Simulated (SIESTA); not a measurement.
The system is Fe2O3 (Hematite).

```
CELL_PARAMETERS angstrom
2.51900 1.45435 4.59067
-2.51900 1.45435 4.59067
0.00000 -2.90869 4.59067
ATOMIC_POSITIONS crystal
Fe 0.35530 0.35530 0.35530
Fe 0.14470 0.14470 0.14470
Fe 0.64470 0.64470 0.64470
Fe 0.85530 0.85530 0.85530
O 0.55590 0.25000 0.94410
O 0.25000 0.94410 0.55590
O 0.94410 0.55590 0.25000
O 0.44410 0.75000 0.05590
O 0.75000 0.05590 0.44410
O 0.05590 0.44410 0.75000
```

Program: SIESTA 5.4.2. Alike in all runs: task band structure; spin collinear, ferromagnetic start; cell as given; k mesh 5 × 5 × 5; smearing fermi-dirac 0.05 eV; grid cutoff 800 Ry; energy shift 0.003 Ry.

Q: Order these runs on this cell by their pressure, lowest first.
A. level LDA; potentials or basis PseudoDojo 0.4 standard (LDA files), DZP (energy shift 0.003 Ry; two zetas on semicore shells)
B. level BLYP; potentials or basis PseudoDojo 0.4 standard (PBE files), DZP (energy shift 0.003 Ry; two zetas on semicore shells)
C. level PBEsol; potentials or basis PseudoDojo 0.4 standard (PBEsol files), DZP (energy shift 0.003 Ry; two zetas on semicore shells)

A: A (-21.4 GPa), C (-8.3 GPa), B (5.2 GPa).

Caveats: short orbitals over semicore shells can move pressures by several GPa; the basis of atomic orbitals isn't converged, which shifts pressures, moduli and gaps; only a ferromagnetic start was run, and an antiferromagnetic order may lie lower in energy; so large a pressure means that the cell lies far from this level's equilibrium, or that cutoff or potentials fall short (some runs); the potentials were made for another functional, which shifts forces and pressure (some runs).

Runs at the PBE level aren't shown here.

Wall time of the runs with 10 atoms in the input: LDA band structure, 4.9 min on one thread of Arm Neoverse V2; PBEsol band structure, 6.2 min on one thread of Arm Neoverse V1; BLYP band structure, 7.8 min on one thread of AMD EPYC 7R43 (Zen 3). Launch command of the longest: `siesta Fe2O3.fdf > Fe2O3.out 2>&1`. The times give a sense of scale, and aren't a controlled comparison. The hosts were shared, so the times are rough.
